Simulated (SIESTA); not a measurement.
# SnS2 (Berndtite-2T) (P-3m1) in SIESTA: further runs, part 2 of 2

SIESTA 5.4.2. The steps go on from the part before.

## Step 3: Single point, SOGGA, 21.09 Å³/atom

SnS2.fdf reads:

```
SystemName                      SnS2
SystemLabel                     SnS2
NumberOfSpecies                 2
NumberOfAtoms                   3
%block ChemicalSpeciesLabel
  1  50 Sn
  2  16 S
%endblock ChemicalSpeciesLabel

LatticeConstant                 1.0 Ang
%block LatticeVectors
     3.5647138496     0.0000000000     0.0000000000
    -1.7823569248     3.0871327510     0.0000000000
     0.0000000000     0.0000000000     5.7482112859
%endblock LatticeVectors
AtomicCoordinatesFormat         Fractional
%block AtomicCoordinatesAndAtomicSpecies
     0.0000000000     0.0000000000     0.0000000000  1  Sn
     0.6666666667     0.3333333333     0.7500000000  2  S
     0.3333333333     0.6666666667     0.2500000000  2  S
%endblock AtomicCoordinatesAndAtomicSpecies

%block kgrid.MonkhorstPack
    8   0   0  0.0
    0   8   0  0.0
    0   0   5  0.0
%endblock kgrid.MonkhorstPack
%block XC.Mix
  2
  GGA LIBXC-00-GGA_X_SOGGA 1.0 0.0
  GGA LIBXC-00-GGA_C_PBE 0.0 1.0
%endblock XC.Mix
PAO.BasisSize                   DZP
PAO.EnergyShift                 0.002 Ry
Mesh.Cutoff                     500 Ry
OccupationFunction              FD
ElectronicTemperature           0.05 eV
MaxSCFIterations                120
SCF.MustConverge                false
SCF.Mixer.Method                Pulay
SCF.Mixer.Weight                0.25
SCF.Mixer.History               8
SCF.DM.Tolerance                5.0e-05
SCF.H.Tolerance                 1.0e-03 eV
WriteForces                     true
Charge.Mulliken                 end
```

Potentials or basis: PseudoDojo 0.4 standard (PBEsol files), DZP (energy shift 0.002 Ry).

Launch:

```sh
$ siesta < SnS2.fdf > SnS2.out 2>&1
```

SnS2.out:

```text
Version         : 5.4.2

                           ***********************
                           *  WELCOME TO SIESTA  *
                           ***********************

 NOTE: Siesta V5 introduces some new defaults for basis-set generation
 NOTE: which might lead to slightly different numerical results.
 NOTE: Please see the manual for full details and compatibility measures.

reinit: Reading from standard input
reinit: Dumping input in INPUT_TMP.33096
************************** Dump of input data file ****************************
SystemName                      SnS2
SystemLabel                     SnS2
NumberOfSpecies                 2
NumberOfAtoms                   3
%block ChemicalSpeciesLabel
  1  50 Sn
  2  16 S
%endblock ChemicalSpeciesLabel
LatticeConstant                 1.0 Ang
%block LatticeVectors
     3.5647138496     0.0000000000     0.0000000000
    -1.7823569248     3.0871327510     0.0000000000
     0.0000000000     0.0000000000     5.7482112859
%endblock LatticeVectors
AtomicCoordinatesFormat         Fractional
%block AtomicCoordinatesAndAtomicSpecies
     0.0000000000     0.0000000000     0.0000000000  1  Sn
     0.6666666667     0.3333333333     0.7500000000  2  S
     0.3333333333     0.6666666667     0.2500000000  2  S
[... 693 lines left out ...]

siesta: Pressure (static):
siesta:                Solid            Molecule  Units
siesta:           0.00058367          0.00079667  Ry/Bohr**3
siesta:           0.05359022          0.07314657  eV/Ang**3
siesta:          85.86100616        117.19373032  kBar

Basis Enthalpy Calculation:
    Basis Pressure for species 1(Sn) :      0.2000000 GPa
    Basis Pressure for species 2(S) :      0.2000000 GPa

    Orbital volume contribution        =           2.960263 eV
    (Free)E + p_basis*V_orbitals       =       -2732.280679 eV
    (Free)Eharris+ p_basis*V_orbitals  =       -2732.280679 eV

mulliken: Atomic and Orbital Populations:

Species: Sn
Atom  Qatom  Qorb
               5s      5s      5py     5pz     5px     5py     5pz     5px
               4dxy    4dyz    4dz2    4dxz    4dx2-y2 5dxy    5dyz    5dz2
               5dxz    5dx2-y2
   1 13.582   0.929   0.264  -0.017   0.265  -0.017   0.517   0.356   0.517
              1.997   1.993   1.996   1.993   1.997   0.147   0.172   0.156

              0.172   0.147

Species: S
Atom  Qatom  Qorb
               3s      3s      3py     3pz     3px     3py     3pz     3px
               3Pdxy   3Pdyz   3Pdz2   3Pdxz   3Pdx2-y2
   2  6.209   1.887  -0.004   1.215   1.634   1.215   0.122  -0.127   0.122
              0.023   0.040   0.020   0.040   0.023
   3  6.209   1.887  -0.004   1.215   1.634   1.215   0.122  -0.127   0.122
              0.023   0.040   0.020   0.040   0.023

mulliken: Qtot =       26.000

Mulliken Atomic Populations:
Atom #   charge [q] valence [e]  Species
     1     0.417758   13.582242  Sn
     2    -0.208879    6.208879  S
     3    -0.208879    6.208879  S
 Total    -0.000000

Job completed
```

Wall time 41 s (1 thread of Arm Neoverse V1, shared host); peak memory 0.29 GiB.

What came out:

```
Free energy            : -2735.2409 eV
Pressure               : 8.6 GPa
Largest force          : 1.291 eV/Å
Band gap on the k mesh : 1.46 eV, indirect (least direct gap 2.04 eV)
```

Caveat: semicore shells carry a single zeta, which can move pressures by several GPa and volumes by a few percent; the potentials were made for another functional, which shifts forces and pressure; spin-orbit coupling is left out, which moves the levels of the heavy elements; an odd mesh through Γ misses points on the zone boundary, where band edges often lie; the basis of atomic orbitals isn't converged, which shifts pressures, moduli and gaps.

## Step 4: Single point, SOGGA, 21.53 Å³/atom

SnS2.fdf: that of step 3 with these lines changed.

```diff
@@ -11,5 +11,5 @@
 %block LatticeVectors
-     3.5647138496     0.0000000000     0.0000000000
-    -1.7823569248     3.0871327510     0.0000000000
-     0.0000000000     0.0000000000     5.7482112859
+     3.5898182954     0.0000000000     0.0000000000
+    -1.7949091477     3.1088738388     0.0000000000
+     0.0000000000     0.0000000000     5.7886929809
 %endblock LatticeVectors
```

Launch:

```sh
$ siesta < SnS2.fdf > SnS2.out 2>&1
```

It took 40 s on 1 thread of Arm Neoverse V1, shared host; peak memory 0.29 GiB.

The run converged. Its results:

```
Free energy            : -2735.3027 eV
Pressure               : 6.2 GPa
Largest force          : 1.024 eV/Å
Band gap on the k mesh : 1.42 eV, indirect (least direct gap 1.99 eV)
```

Caveat: semicore shells carry a single zeta, which can move pressures by several GPa and volumes by a few percent; the potentials were made for another functional, which shifts forces and pressure; spin-orbit coupling is left out, which moves the levels of the heavy elements; an odd mesh through Γ misses points on the zone boundary, where band edges often lie; the basis of atomic orbitals isn't converged, which shifts pressures, moduli and gaps.

## Step 5: Single point, SOGGA, 21.98 Å³/atom

SnS2.fdf: that of step 4 with these lines changed.

```diff
@@ -11,5 +11,5 @@
 %block LatticeVectors
-     3.5898182954     0.0000000000     0.0000000000
-    -1.7949091477     3.1088738388     0.0000000000
-     0.0000000000     0.0000000000     5.7886929809
+     3.6145764453     0.0000000000     0.0000000000
+    -1.8072882227     3.1303150256     0.0000000000
+     0.0000000000     0.0000000000     5.8286162630
 %endblock LatticeVectors
```

Launch:

```sh
$ siesta SnS2.fdf > SnS2.out 2>&1
```

Run time: 38 s. Hardware: 1 thread of Arm Neoverse V1, shared host; peak memory 0.28 GiB.

The run converged. Its results:

```yaml
Free_energy: -2735.3456 eV
Pressure: 4.1 GPa
Largest_force: 0.782 eV/Å
Band_gap_on_the_k_mesh: 1.38 eV, indirect (least direct gap 1.94 eV)
```

Caveat: semicore shells carry a single zeta, which can move pressures by several GPa and volumes by a few percent; the potentials were made for another functional, which shifts forces and pressure; spin-orbit coupling is left out, which moves the levels of the heavy elements; an odd mesh through Γ misses points on the zone boundary, where band edges often lie; the basis of atomic orbitals isn't converged, which shifts pressures, moduli and gaps.

## Step 6: Single point, SOGGA, 22.43 Å³/atom

SnS2.fdf: that of step 5 with these lines changed.

```diff
@@ -11,5 +11,5 @@
 %block LatticeVectors
-     3.6145764453     0.0000000000     0.0000000000
-    -1.8072882227     3.1303150256     0.0000000000
-     0.0000000000     0.0000000000     5.8286162630
+     3.6390000000     0.0000000000     0.0000000000
+    -1.8195000000     3.1514664444     0.0000000000
+     0.0000000000     0.0000000000     5.8680000000
 %endblock LatticeVectors
```

Potentials or basis: PseudoDojo 0.4 standard (PBEsol files), DZP (energy shift 0.002 Ry).

Launch:

```sh
$ siesta < SnS2.fdf > SnS2.out 2>&1
```

It took 37 s on 1 thread of Arm Neoverse V1, shared host; peak memory 0.28 GiB.

Results (log left out):

```yaml
Free_energy: -2735.3720 eV
Pressure: 2.2 GPa
Largest_force: 0.556 eV/Å
Band_gap_on_the_k_mesh: 1.34 eV, indirect (least direct gap 1.89 eV)
```

Caveat: semicore shells carry a single zeta, which can move pressures by several GPa and volumes by a few percent; the potentials were made for another functional, which shifts forces and pressure; spin-orbit coupling is left out, which moves the levels of the heavy elements; an odd mesh through Γ misses points on the zone boundary, where band edges often lie; the basis of atomic orbitals isn't converged, which shifts pressures, moduli and gaps.

## Step 7: Single point, SOGGA, 22.88 Å³/atom

SnS2.fdf: that of step 6 with these lines changed.

```diff
@@ -11,5 +11,5 @@
 %block LatticeVectors
-     3.6390000000     0.0000000000     0.0000000000
-    -1.8195000000     3.1514664444     0.0000000000
-     0.0000000000     0.0000000000     5.8680000000
+     3.6631000401     0.0000000000     0.0000000000
+    -1.8315500200     3.1723376913     0.0000000000
+     0.0000000000     0.0000000000     5.9068620597
 %endblock LatticeVectors
```

Launch:

```sh
$ siesta < SnS2.fdf > SnS2.out 2>&1
```

It took 36 s on 1 thread of Arm Neoverse V1, shared host; peak memory 0.28 GiB.

Results (log left out):

```yaml
Free_energy: -2735.3832 eV
Pressure: 0.5 GPa
Largest_force: 0.345 eV/Å
Band_gap_on_the_k_mesh: 1.30 eV, indirect (least direct gap 1.79 eV)
```

Caveat: semicore shells carry a single zeta, which can move pressures by several GPa and volumes by a few percent; the potentials were made for another functional, which shifts forces and pressure; spin-orbit coupling is left out, which moves the levels of the heavy elements; an odd mesh through Γ misses points on the zone boundary, where band edges often lie; the basis of atomic orbitals isn't converged, which shifts pressures, moduli and gaps.

## Step 8: Single point, SOGGA, 23.33 Å³/atom

SnS2.fdf: that of step 7 with these lines changed.

```diff
@@ -11,5 +11,5 @@
 %block LatticeVectors
-     3.6631000401     0.0000000000     0.0000000000
-    -1.8315500200     3.1723376913     0.0000000000
-     0.0000000000     0.0000000000     5.9068620597
+     3.6868870705     0.0000000000     0.0000000000
+    -1.8434435353     3.1929378640     0.0000000000
+     0.0000000000     0.0000000000     5.9452193816
 %endblock LatticeVectors
```

Launch:

```sh
$ siesta < SnS2.fdf > SnS2.out 2>&1
```

It took 35 s on 1 thread of Arm Neoverse V1, shared host; peak memory 0.27 GiB.

Results (log left out):

```yaml
Free_energy: -2735.3811 eV
Pressure: -1.0 GPa
Largest_force: 0.151 eV/Å
Band_gap_on_the_k_mesh: 1.26 eV, indirect (least direct gap 1.67 eV)
```

Caveat: semicore shells carry a single zeta, which can move pressures by several GPa and volumes by a few percent; the potentials were made for another functional, which shifts forces and pressure; spin-orbit coupling is left out, which moves the levels of the heavy elements; an odd mesh through Γ misses points on the zone boundary, where band edges often lie; the basis of atomic orbitals isn't converged, which shifts pressures, moduli and gaps.

## Step 9: Single point, SOGGA, 23.78 Å³/atom

SnS2.fdf: that of step 8 with these lines changed.

```diff
@@ -11,5 +11,5 @@
 %block LatticeVectors
-     3.6868870705     0.0000000000     0.0000000000
-    -1.8434435353     3.1929378640     0.0000000000
-     0.0000000000     0.0000000000     5.9452193816
+     3.7103710608     0.0000000000     0.0000000000
+    -1.8551855304     3.2132755961     0.0000000000
+     0.0000000000     0.0000000000     5.9830880420
 %endblock LatticeVectors
```

Potentials or basis: PseudoDojo 0.4 standard (PBEsol files), DZP (energy shift 0.002 Ry).

Launch:

```sh
$ siesta SnS2.fdf > SnS2.out 2>&1
```

Wall time 37 s (1 thread of Arm Neoverse V1, shared host); peak memory 0.29 GiB.

Results (log left out):

| Quantity | Value |
| --- | --- |
| Free energy | -2735.3669 eV |
| Pressure | -2.3 GPa |
| Largest force | 0.027 eV/Å |
| Band gap on the k mesh | 1.22 eV, indirect (least direct gap 1.56 eV) |

Caveat: semicore shells carry a single zeta, which can move pressures by several GPa and volumes by a few percent; the potentials were made for another functional, which shifts forces and pressure; spin-orbit coupling is left out, which moves the levels of the heavy elements; an odd mesh through Γ misses points on the zone boundary, where band edges often lie; the basis of atomic orbitals isn't converged, which shifts pressures, moduli and gaps.

## Step 10: Equation of state, SOGGA

This step only gathers the single runs of the series.

Results:

```yaml
Equilibrium_volume: 23.03 Å³/atom
Bulk_modulus_at_fixed_shape_and_positions: 79 GPa
Pressure_derivative_of_the_bulk_modulus: 4.6
```

Energy against volume, from the lowest point:
```
volume (Å³/atom)  energy (meV/atom)
          21.086              47.44
          21.535              26.85
          21.983              12.54
          22.432               3.75
          22.880               0.00
          23.329               0.72
          23.778               5.45
```

Caveat: semicore shells carry a single zeta, which can move pressures by several GPa and volumes by a few percent; the cell was scaled at fixed shape and fractional positions, which overstates the stiffness of a crystal with free parameters, most of all of layers and chains; the potentials were made for another functional, which shifts forces and pressure; the basis of atomic orbitals isn't converged, which shifts pressures, moduli and gaps.
